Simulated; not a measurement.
Debugging a short molecular-dynamics run of H4BrN, space group P-43m (the DFT code, driven from Python).

Script `h4brn_md.py`:
```python
# -*- coding: utf-8 -*-
"""Short molecular dynamics of H4BrN."""

import json

import dft as az
from ase import Atoms
from ase.neighborlist import neighbor_list
import numpy as np


def main():
    atoms = Atoms(
        ["H", "H", "H", "H", "Br", "N"],
        scaled_positions=[
            [0.148, 0.148, 0.148],
            [0.148, 0.852, 0.852],
            [0.852, 0.852, 0.148],
            [0.852, 0.148, 0.852],
            [0.5, 0.5, 0.5],
            [0.0, 0.0, 0.0],
        ],
        cell=[
            [4.0, 0.0, 0.0],
            [0.0, 4.0, 0.0],
            [0.0, 0.0, 4.0],
        ],
        pbc=True,
    )
    xtal = az.Crystal.from_ase(atoms)

    # a small cell and a short run: a test of the set-up, no statistics
    model = (
        xtal.calculation()
        .occupations("fixed")
        .scf(tolerance=1e-10)
        .kpoints(2, 2, 2)
        .basis(35 * az.Ry)
        .functional("pbesol", dispersion="d3bjatm")
        .md(az.Ensemble.NVT_NOSE_HOOVER, timestep=0.5, steps=25, temperature=300, thermostat_time=100, initial_velocities="maxwell_boltzmann", seed=613, thermostat=10)
    )
    out = model.run(events_out="h4brn.ndjson")
    with open("h4brn.ndjson") as stream:
        events = [json.loads(line) for line in stream]
    steps = [e["data"] for e in events if e["event"] == "md_step"]
    rep = out.report

    print(" step   t (fs)     E_pot (eV)   E_kin (eV)    T (K)")
    for s in steps[::2]:
        print(f"{s['step']:5d} {s['time_fs']:8.1f} {s['lagrangian_ev']:14.4f} {s['e_kin_ev']:12.4f} {s['temperature_k']:8.1f}")

    temperature = np.array([s["temperature_k"] for s in steps])
    print(f"mean temperature of the second half {temperature[len(steps) // 2 :].mean():.1f} K")

    with open("trajectory.xyz", "w") as handle:
        for s in steps[::5]:
            handle.write(f"{len(s['positions_ang'])}\nt = {s['time_fs']} fs\n")
            for site, xyz in zip(out.lattice.sites, s["positions_ang"]):
                handle.write("{} {:.4f} {:.4f} {:.4f}\n".format(site.symbol, *xyz))

    symbols = [site.symbol for site in out.lattice.sites]
    pairs = np.concatenate([neighbor_list("d", Atoms(symbols, positions=s["positions_ang"], cell=out.lattice.cell_ang, pbc=True), 4.5) for s in steps[len(steps) // 2 :]])
    counts, edges = np.histogram(pairs, bins=np.arange(0.5, 4.51, 0.25))
    for low, count in zip(edges, counts / (len(symbols) * len(steps[len(steps) // 2 :]))):
        print(f"{low:4.2f}-{low + 0.25:4.2f} A  {count:6.2f} neighbours an atom")

    kept = np.array([s["conserved_ev"] for s in steps], float)
    print(f"conserved quantity (thermostat and barostat terms included) drifts by {1000 * (kept[-1] - kept[0]) / len(out.lattice.sites):+.3f} meV/atom")


if __name__ == "__main__":
    main()
```

Output of `python h4brn_md.py`:
```text
Traceback (most recent call last):
  File "h4brn_md.py", line 72, in <module>
    main()
    ~~~~^^
  File "h4brn_md.py", line 40, in main
    .md(az.Ensemble.NVT_NOSE_HOOVER, timestep=0.5, steps=25, temperature=300, thermostat_time=100, initial_velocities="maxwell_boltzmann", seed=613, thermostat=10)
     ~~^^^^^^^^^^^^^^^^^^^^^^^^^^^^^^^^^^^^^^^^^^^^^^^^^^^^^^^^^^^^^^^^^^^^^^^^^^^^^^^^^^^^^^^^^^^^^^^^^^^^^^^^^^^^^^^^^^^^^^^^^^^^^^^^^^^^^^^^^^^^^^^^^^^^^^^^^^^^
TypeError: MdStep.md() got an unexpected keyword argument 'thermostat'
```

Find the fault and give the corrected script.

The fault: the step has no keyword thermostat. Mended:

```diff
--- before
+++ after
@@ -39,3 +39,3 @@
         .functional("pbesol", dispersion="d3bjatm")
-        .md(az.Ensemble.NVT_NOSE_HOOVER, timestep=0.5, steps=25, temperature=300, thermostat_time=100, initial_velocities="maxwell_boltzmann", seed=613, thermostat=10)
+        .md(az.Ensemble.NVT_NOSE_HOOVER, timestep=0.5, steps=25, temperature=300, thermostat_time=100, initial_velocities="maxwell_boltzmann", seed=613)
     )
```

After the fix:

```console
$ python h4brn_md.py
DeckWarning: md: disabling space-group detection — thermal motion breaks the input geometry's symmetry, so no spatial operation reduces the k-mesh or symmetrises the density; time reversal is kept, so that k and −k are solved as one point where they differ and the mesh holds both, and exact exchange and, on two spinor components, a DFT+U term hold to it where the run has them: on two components no moment then forms, and a state that bears one, which a typed moment (crystal.atoms[].spin; refused [...]
 step   t (fs)     E_pot (eV)   E_kin (eV)    T (K)
    0      0.0     -3181.0768       0.1939    300.0
    2      1.0     -3181.0720       0.1890    292.4
    4      2.0     -3181.0700       0.1867    288.9
    6      3.0     -3181.0519       0.1685    260.7
    8      4.0     -3181.0124       0.1293    200.1
   10      5.0     -3180.9723       0.0897    138.8
   12      6.0     -3180.9583       0.0759    117.4
   14      7.0     -3180.9778       0.0950    147.0
   16      8.0     -3181.0126       0.1294    200.2
   18      9.0     -3181.0355       0.1523    235.6
   20     10.0     -3181.0371       0.1543    238.7
   22     11.0     -3181.0346       0.1522    235.5
   24     12.0     -3181.0458       0.1633    252.6
mean temperature of the second half 216.5 K
0.50-0.75 A    0.00 neighbours an atom
0.75-1.00 A    0.00 neighbours an atom
1.00-1.25 A    1.33 neighbours an atom
1.25-1.50 A    0.00 neighbours an atom
1.50-1.75 A    1.62 neighbours an atom
1.75-2.00 A    0.38 neighbours an atom
2.00-2.25 A    0.00 neighbours an atom
2.25-2.50 A    1.23 neighbours an atom
2.50-2.75 A    0.10 neighbours an atom
2.75-3.00 A    1.67 neighbours an atom
3.00-3.25 A    3.74 neighbours an atom
3.25-3.50 A    6.23 neighbours an atom
3.50-3.75 A    3.03 neighbours an atom
3.75-4.00 A    3.97 neighbours an atom
4.00-4.25 A    9.28 neighbours an atom
4.25-4.50 A    3.08 neighbours an atom
conserved quantity (thermostat and barostat terms included) drifts by -0.052 meV/atom
```
(Warnings from the package without file and line, shortened.)

It writes `trajectory.xyz`:
```text
6
t = 0.0 fs
H 0.5920 0.5920 0.5920
H 0.5920 3.4080 3.4080
H 3.4080 3.4080 0.5920
H 3.4080 0.5920 3.4080
Br 2.0000 2.0000 2.0000
N 0.0000 0.0000 0.0000
6
t = 2.5 fs
H 0.5912 0.5986 0.6721
H 0.6028 3.3559 3.4480
H 3.3555 3.4368 0.5713
H 3.3877 0.5755 3.4142
Br 1.9977 1.9991 1.9977
N 0.0176 0.0073 0.0056
6
t = 5.0 fs
H 0.5872 0.6018 0.7291
H 0.6276 3.3064 3.4725
H 3.3079 3.4478 0.5699
H 3.3767 0.5868 3.3943
Br 1.9954 1.9983 1.9954
N 0.0336 0.0140 0.0143
6
t = 7.5 fs
H 0.5690 0.5882 0.7365
H 0.6383 3.3011 3.5069
H 3.3063 3.4653 0.5642
H 3.4205 0.5994 3.3783
Br 1.9931 1.9974 1.9931
N 0.0444 0.0183 0.0258
6
t = 10.0 fs
H 0.5619 0.5812 0.7206
H 0.6414 3.3360 3.5464
H 3.3399 3.4843 0.5580
H 3.5154 0.6094 3.3719
Br 1.9907 1.9965 1.9909
N 0.0487 0.0193 0.0376
6
t = 12.5 fs
H 0.5928 0.6059 0.7202
H 0.6724 3.3655 3.5639
H 3.3549 3.4788 0.5756
H 3.6152 0.6364 3.3517
Br 1.9884 1.9956 1.9888
N 0.0490 0.0190 0.0489
```

Notes:
- Total energies depend on the potentials; only differences at equal settings carry meaning.
- Energy and stress may still move on a finer k-point mesh.
- The starting cell is as deposited in a crystallographic database; the results hold for this polymorph, which needn't be the stable one.
- A small cell, a coarse mesh and a very short run: it shows the set-up and gives no equilibrium averages.
- Run time: 25 s on 1 thread of Arm Neoverse V2, on a shared host, peak memory 0.4 GiB.
